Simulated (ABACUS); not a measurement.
Crystal: AlP.

```
P Al
1.0
     0.00000    2.72550    2.72550
     2.72550    0.00000    2.72550
     2.72550    2.72550    0.00000
P Al
1 1
Direct
  0.75000 0.75000 0.75000
  0.00000 0.00000 0.00000
```

* Program: ABACUS 3.10.1
* Task: single point
* Functional: PBE
* Potentials or basis: PseudoDojo NC SR 0.4.1 PBE standard
* Cutoff: 599 eV
* Density cutoff: 2395 eV
* Basis: plane waves
* k mesh: 8 × 8 × 8
* Occupations: fermi-dirac, width 0.05 eV
* Spin: no spin polarisation

On this cell: pressure 2.7 GPa; largest force zero by symmetry; band gap on the k mesh 1.57 eV, indirect (least direct gap 3.33 eV).

The same run follows on a disturbed copy (atoms moved at random, drawn with an rms of 0.05 Å):

```
CELL_PARAMETERS angstrom
0.00000 2.72550 2.72550
2.72550 0.00000 2.72550
2.72550 2.72550 0.00000
ATOMIC_POSITIONS crystal
P 0.76755 0.74862 0.73092
Al 0.00388 0.99124 0.99849
```

Q: What changes?

A: The energy moves by +11.2 meV/atom; pressure 2.8 GPa; largest force 0.704 eV/Å; band gap on the k mesh 1.39 eV, indirect (least direct gap 3.16 eV).

Forces on the atoms (eV/Å):
```
P    0.312  0.163 -0.609
Al  -0.312 -0.163  0.609
```

Stress tensor (GPa, compression positive):
```
 2.86  2.08 -0.52
 2.08  2.90 -1.05
-0.52 -1.05  2.72
```

A k mesh can miss the band edges.

Timing: of two timed runs behind this (PBE single point; inputs of 2 atoms), the shorter took 3.3 s of wall time and the longer 24 s, on 4 MPI ranks of Intel Xeon Platinum 8488C (Sapphire Rapids). Launch command: `OMP_NUM_THREADS=1 mpirun -np 4 abacus > log`. The hosts were shared with other jobs, which can slow a run.
